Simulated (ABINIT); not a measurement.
Crystal: HfPbO3.

```
CELL_PARAMETERS angstrom
4.15548 0.00000 0.00000
0.00000 4.15548 0.00000
0.00000 0.00000 4.15548
ATOMIC_POSITIONS crystal
Pb 0.00000 0.00000 0.00000
Hf 0.50000 0.50000 0.50000
O 0.50000 0.50000 0.00000
O 0.50000 0.00000 0.50000
O 0.00000 0.50000 0.50000
```

The cell comes from a database or a generator and needn't be the stable form of this composition.

```yaml
Program: ABINIT 10.8.3 (patched build)
Task: single point
Functional: PBE
Potentials_or_basis: JTH PAW PBE v2.0
Cutoff: 626 eV
k_mesh: 7 × 7 × 7
Occupations: fermi-dirac, width 0.05 eV
Spin: no spin polarisation
```

On this cell: pressure -0.1 GPa; largest force zero by symmetry; band gap on the k mesh 2.69 eV, indirect (least direct gap 2.83 eV).

The same run follows on a disturbed copy (atoms moved at random, drawn with an rms of 0.05 Å):

```
Pb Hf O
1.0
     4.15548    0.00000    0.00000
     0.00000    4.15548    0.00000
     0.00000    0.00000    4.15548
Pb Hf O
1 1 3
Direct
  0.98970 0.99872 0.99316
  0.50978 0.50098 0.49812
  0.50494 0.50292 0.99597
  0.50696 0.99911 0.49394
  0.99465 0.50871 0.50084
```

What does the disturbed cell give?

The energy moves by +5.3 meV/atom; pressure 0.2 GPa; largest force 0.842 eV/Å; band gap on the k mesh 2.70 eV, indirect (least direct gap 2.83 eV).

Forces on the atoms (eV/Å):
```
Pb  -0.027 -0.080 -0.003
Hf  -0.727 -0.087 -0.122
O   -0.038 -0.032  0.104
O   -0.049  0.259  0.027
O    0.840 -0.060 -0.006
```

Stress tensor (GPa, compression positive):
```
 0.67 -0.02  0.01
-0.02  0.02 -0.01
 0.01 -0.01  0.00
```

Caveats: spin-orbit coupling is left out, which as a rule narrows the gap of such compounds by several tenths of an eV; an odd mesh through Γ misses points on the zone boundary, where band edges often lie; the atomic spheres overlap (some runs).

Cost: of two timed runs behind this (PBE single point; inputs of 5 atoms), the shorter took 1.7 min of wall time and the longer 14 min, on one thread of Arm Neoverse V2. Launch command: `abinit run.abi > log 2>&1`. The hosts were shared with other jobs, which can slow a run.
